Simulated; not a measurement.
# BPd3: properties at the relaxed cell

The task here is to estimate one member of a computed series from the others.

Method: DFT PBE, scalar-relativistic, plane waves, PAW.

## The starting structure

The structure is orthorhombic, space group Pnma (No. 62). The conventional cell has a = 5.517 Å, b = 7.697 Å, c = 4.888 Å, α = 90.00°, β = 90.00°, γ = 90.00°. Around B (site symmetry m) lie 6 Pd at 2.16 to 2.21 Å. Pd (site symmetry m) has 2 B at 2.16 to 2.21 Å as nearest neighbours. Around Pd (site symmetry 1) lie 2 B at 2.18 to 2.19 Å.

As a file:

```cif
data_structure
_symmetry_space_group_name_H-M 'Pnma'
_symmetry_Int_Tables_number 62
_cell_length_a 5.5170
_cell_length_b 7.6975
_cell_length_c 4.8883
_cell_angle_alpha 90.000
_cell_angle_beta 90.000
_cell_angle_gamma 90.000
_cell_volume 207.59
loop_
_atom_site_label
_atom_site_type_symbol
_atom_site_symmetry_multiplicity
_atom_site_Wyckoff_symbol
_atom_site_fract_x
_atom_site_fract_y
_atom_site_fract_z
_atom_site_occupancy
B1 B 4 c 0.88820 0.25000 0.43415 1
Pd1 Pd 4 c 0.03994 0.25000 0.84051 1
Pd2 Pd 8 d 0.17919 0.07220 0.32413 1
```

This cell was relaxed beforehand with the same method: volume 12.97 Å³/atom, gap on the mesh none (metal).

The first run:

Contents of input.yaml:

```yaml
crystal:
  lattice:
    - [5.5169962106, 0.0, 0.0]
    - [0.0, 7.6974657124, 0.0]
    - [0.0, 0.0, 4.8882869802]
  atoms:
    - { symbol: B, position: [0.8882003313, 0.25, 0.4341530847] }
    - { symbol: B, position: [0.6117996687, 0.75, 0.9341530847] }
    - { symbol: B, position: [0.3882003313, 0.25, 0.0658469153] }
    - { symbol: B, position: [0.1117996687, 0.75, 0.5658469153] }
    - { symbol: Pd, position: [0.0399428726, 0.25, 0.8405066397] }
    - { symbol: Pd, position: [0.4600571274, 0.75, 0.3405066397] }
    - { symbol: Pd, position: [0.5399428726, 0.25, 0.6594933603] }
    - { symbol: Pd, position: [0.9600571274, 0.75, 0.1594933603] }
    - { symbol: Pd, position: [0.17919431, 0.0721987613, 0.3241349802] }
    - { symbol: Pd, position: [0.32080569, 0.9278012387, 0.8241349802] }
    - { symbol: Pd, position: [0.67919431, 0.4278012387, 0.1758650198] }
    - { symbol: Pd, position: [0.82080569, 0.5721987613, 0.6758650198] }
    - { symbol: Pd, position: [0.82080569, 0.9278012387, 0.6758650198] }
    - { symbol: Pd, position: [0.67919431, 0.0721987613, 0.1758650198] }
    - { symbol: Pd, position: [0.32080569, 0.5721987613, 0.8241349802] }
    - { symbol: Pd, position: [0.17919431, 0.4278012387, 0.3241349802] }
basis:
  ecutwfc: 420
kpoints:
  mp_grid: { grid: [8, 6, 8] }
hamiltonian:
  xc: pbesol
scf:
  occupations: { method: gaussian, width: 0.1 }
output:
  forces: true
  stress: true
  eigenvalues: true
  write_density: true
  write_potential: true
  elf: true
  volumetric_format: npy
relax:
  adjacent_minimum: "off"
  f_tol: 0.005
  max_steps: 50
  cell: { stress_tol: 0.05 }
```

Started as:

```sh
$ dft run input.yaml --threads 4 --pin off --max-ram 10240MiB --backend cpu --events-out ev --progress --plain --runs-dir out
```

Steps of the session up to this table: The cell under PBEsol; Relaxing with PBE+D3(BJ); The cell under LDA; Relaxing with r2SCAN.

One table of the session follows, with a row left open; its other results are not shown here.

It belongs to the step «One structure, several functionals». 

```
functional  a (Å)  b (Å)  c (Å)  volume (Å³/atom)
       PBE  5.517  7.697  4.888             12.97
    PBEsol      ?      ?      ?                 ?
PBE+D3(BJ)  5.457  7.566  4.840             12.49
       LDA  5.400  7.484  4.792             12.11
    r2SCAN  5.483  7.636  4.858             12.71
```

Estimate the missing values for PBEsol.

As computed: a (Å): 5.448; b (Å): 7.550; c (Å): 4.828; volume (Å³/atom): 12.41. In the column «a (Å)» it lies between LDA (5.400) and PBE+D3(BJ) (5.457).

Wall times with 16 atoms in the input, where recorded: PBE+D3(BJ) cell relaxation, 5.3 min; PBE cell relaxation, 5.4 min; LDA cell relaxation, 5.5 min; PBEsol cell relaxation, 5.9 min; r2SCAN cell relaxation, 10 min. They ran on 4 threads of Arm Neoverse V1. The times give a sense of scale, and aren't a controlled comparison. The hosts were shared, so the times are rough. The program was a development build.
